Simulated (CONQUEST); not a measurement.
ScCu2:

```xyz
6
Lattice="3.2759 0.0000 0.0000 0.0000 3.2759 0.0000 0.0000 0.0000 8.3258" Properties=species:S:1:pos:R:3 pbc="T T T"
Cu    0.0000    0.0000    2.7155
Cu    1.6379    1.6379    6.8784
Cu    0.0000    0.0000    5.6103
Cu    1.6379    1.6379    1.4474
Sc    0.0000    0.0000    0.0000
Sc    1.6379    1.6379    4.1629
```

The cell comes from a database or a generator and needn't be the stable form of this composition.

```yaml
Program: CONQUEST 1.3
Task: single point
Functional: PBE
Potentials_or_basis: PseudoDojo NC PBE, DZP, grid cutoff 150 Ha
k_mesh: 8 × 8 × 4
Occupations: fermi-dirac, width 0.05 eV
Spin: no spin polarisation
```

On this cell: pressure 3.2 GPa; largest force 0.004 eV/Å; band gap on the k mesh none (metal or under the smearing width).

The same run follows on a disturbed copy (atoms moved at random, drawn with an rms of 0.05 Å):

```
Cu Sc
1.0
     3.27586    0.00000    0.00000
     0.00000    3.27586    0.00000
     0.00000    0.00000    8.32583
Cu Sc
4 2
Direct
  0.49958 0.49796 0.82964
  0.99958 0.99796 0.32964
  0.49678 0.49990 0.17889
  0.99678 0.99990 0.67889
  0.49118 0.49759 0.49866
  0.99118 0.99759 0.99866
```

What changes?

The energy (extrapolated to zero smearing) moves by +3.8 meV/atom; pressure 3.2 GPa; largest force 0.428 eV/Å; band gap on the k mesh none (metal or under the smearing width).

Forces on the atoms (eV/Å):
```
Cu  -0.108 -0.006 -0.162
Cu  -0.108 -0.006 -0.162
Cu  -0.053 -0.032 -0.246
Cu  -0.053 -0.032 -0.246
Sc   0.134  0.021  0.405
Sc   0.134  0.021  0.405
```

Stress tensor (GPa, compression positive):
```
 3.18 -0.01  0.15
-0.01  3.23 -0.05
 0.15 -0.05  3.21
```

The forces don't sum to zero, so they hold noise of the program's grid.

Caveats: the box holds several primitive cells, so bands are folded and the points are those of the box's own zone; the basis of atomic orbitals isn't converged, which shifts pressures, moduli and gaps.

Run times: of two timed runs behind this (PBE single point), the shorter took 3.5 min of wall time and the longer 3.9 min, on one thread of AMD EPYC 9R45 (Zen 5). Launch command: `OMP_NUM_THREADS=1 Conquest`. The hosts were shared, so the times are rough.
